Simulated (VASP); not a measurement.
Runs of VASP 6.6.1 on KFeF3. It takes space group Pm-3m (No. 221, cubic). The conventional cell has a = 4.120 Å, b = 4.120 Å, c = 4.120 Å, α = 90.00°, β = 90.00°, γ = 90.00°. Fe (site symmetry m-3m) is surrounded by 6 F at 2.06 Å. K (site symmetry m-3m) has 12 F at 2.91 Å as nearest neighbours. Around F (site symmetry 4/mmm) lie 2 Fe at 2.06 Å. 

```tsv
task	level	potentials or basis	cell	cutoff (eV)	gap on the mesh (eV)	pressure (GPa)	moment (μB)	relaxed volume (Å³/atom)
relaxation of cell and atoms	PBEsol	VASP PAW PBE potentials, release 64 (Fe, K_sv, F)	relaxed	600	none	0.0	4.00	13.62
band structure	PBEsol	VASP PAW PBE potentials, release 64 (Fe, K_sv, F)	as given	520	-	-	4.00	-
band structure	LDA	VASP PAW LDA potentials, release 64 (Fe, K_sv, F)	as given	520	-	-	4.00	-
relaxation of cell and atoms	LDA	VASP PAW LDA potentials, release 64 (Fe, K_sv, F)	relaxed	600	none	0.0	4.00	12.85
relaxation of cell and atoms	RPBE	VASP PAW PBE potentials, release 64 (Fe, K_sv, F)	relaxed	600	none	0.0	4.00	15.27
band structure	RPBE	VASP PAW PBE potentials, release 64 (Fe, K_sv, F)	as given	520	-	(a)	4.00	-
```

Alike in all rows: spin collinear, ferromagnetic start; k mesh 7 × 7 × 7; smearing fermi-dirac 0.05 eV.

Estimate the missing entries.

(a) 6.3.

Caveats: a cell with one magnetic atom can't hold antiferromagnetic order, which such compounds often take; semilocal functionals often make such compounds metallic where correlation or magnetic order opens a gap, which also shifts bond lengths; the PAW data sets were made with another functional, which shifts forces and pressure a little (some runs).

A gap of «none» marks a metal or a gap under the smearing width.

Runs at the PBE level aren't shown here.

Wall times with 5 atoms in the input: RPBE band structure, 57 s; PBEsol band structure, 80 s; RPBE cell relaxation, 92 s; LDA cell relaxation, 1.9 min; PBEsol cell relaxation, 2.8 min; LDA band structure, 3 min. They ran on one MPI rank of Intel Xeon 6975P-C (Granite Rapids). Launch command: `mpirun -np 1 vasp_std > vasp.out`. The times give a sense of scale, and aren't a controlled comparison. The hosts were shared with other jobs.
